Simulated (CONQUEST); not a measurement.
## VPbO3 under changes of volume

One of the cells (12.164 Å³/atom); the others are scaled copies at fixed shape and fractional positions:

```xyz
5
Lattice="3.9326 0.0000 0.0000 0.0000 3.9326 0.0000 0.0000 0.0000 3.9326" Properties=species:S:1:pos:R:3 pbc="T T T"
Pb    0.0000    0.0000    0.0000
V     1.9663    1.9663    1.9663
O     1.9663    0.0000    1.9663
O     0.0000    1.9663    1.9663
O     1.9663    1.9663    0.0000
```

The cell comes from a database or a generator and needn't be the stable form of this composition.

```yaml
Program: CONQUEST 1.3
Functional: LDA
Potentials_or_basis: PseudoDojo NC LDA, SZ, grid of 36 × 36 × 36 points
k_mesh: 4 × 4 × 4
Occupations: fermi-dirac, width 0.05 eV
Spin: collinear spin, ferromagnetic start
Starting_moments: "[0.0, 2.0, 0.0, 0.0, 0.0] μB"
```

| volume (Å³/atom) | energy over the lowest point (meV/atom) | pressure (GPa) |
| --- | --- | --- |
| 11.434 | 0.00 | -1.3 |
| 11.677 | 4.52 | -4.7 |
| 11.920 | 14.46 | -8.6 |
| 12.164 | ? | ? |
| 12.407 | 52.13 | -16.2 |
| 12.650 | 79.69 | -19.2 |
| 12.893 | 110.09 | -20.9 |

Problem. What does the run at 12.164 Å³/atom give?

Solution. Energy over the lowest point 30.23 meV/atom; pressure -12.3 GPa.

Worked out: A Birch-Murnaghan fit of order 3 (a polynomial in V^(-2/3)) to the other rows has its minimum at 11.41 Å³/atom, just outside them, with B0 = V·E''(V) = 213 GPa (rough, since the energies scatter). It gives 30.91 meV/atom at 12.164 Å³/atom, against the run's 30.23, and -dE/dV = -12.5 GPa, against -12.3.

Energies are extrapolated to zero smearing.

Caveats: all runs use coarse meshes; the atomic basis is small; the basis of atomic orbitals isn't converged, which shifts pressures, moduli and gaps.

Timing: 7 timed runs behind this (LDA equation of state) took 16 to 19 s of wall time each (median 18 s), on one thread of AMD EPYC 9R45 (Zen 5). Launch command: `Conquest`. The hosts were shared with other jobs, which can slow a run.
